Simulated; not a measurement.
MgBr₂: Br-79 NMR of the central transition

Cell: a Materials Project structure (computed, not necessarily an observed phase), its atoms then relaxed with PBE in this cell.

```
Mg Br
1.0
     3.85747    0.00000    0.00000
    -1.92873    3.34067    0.00000
     0.00000    0.00000    6.40192
Mg Br
1 2
Cartesian
  0.0000 0.0000 0.0000
  0.0000 2.2271 1.5038
  1.9287 1.1136 4.8981
```

Atom numbers follow the list; atoms alike are taken as one site, whose name carries the number of the first.

The numbers come from a DFT calculation (PBE, plane waves and PAW, scalar-relativistic, 420 eV cutoff, Γ-centred 10×10×5 k-points, Fermi–Dirac smearing 0.01 eV).

Br-79 has I = 3/2 and Q = 308.7 mb (Pyykkö 2018); at 18.8 T its Larmor frequency is ν₀ = 201.2 MHz. Only the quadrupole interaction is simulated: positions count from each site's isotropic chemical shift, and shift anisotropy, dipolar and J coupling are left out.

(1) What does the Br-79 spectrum (static powder) show for each site?

## Answers

(1) 

| site | first shell | C_Q (MHz) | η | P_Q (MHz) | δ_QIS (ppm) | breadth (kHz) |
| --- | --- | --- | --- | --- | --- | --- |
| Br | 3 Mg at 2.69 Å | -27.5 | 0.00 | 27.5 | -468 | 491 |

δ_QIS = −(ν_Q²/30ν₀²)[I(I+1) − 3/4](1 + η²/3) × 10⁶ ppm with ν_Q = 3|C_Q|/[2I(2I−1)]; it falls as 1/B₀² in ppm, and the breadth as 1/B₀ in kHz.

An axis of threefold or higher order runs through Br, so V_zz lies along it and η is zero.

The run behind this (3 atoms in its input) needed 12 s (wall time) on one thread of Arm Neoverse V2, with a peak memory of 0.38 GiB. Command: `dft run input.yaml --threads 1 --pin off --max-ram 3072MiB --backend cpu --events-out ev --progress --plain --runs-dir out`. The host was shared, and the program was a development build.
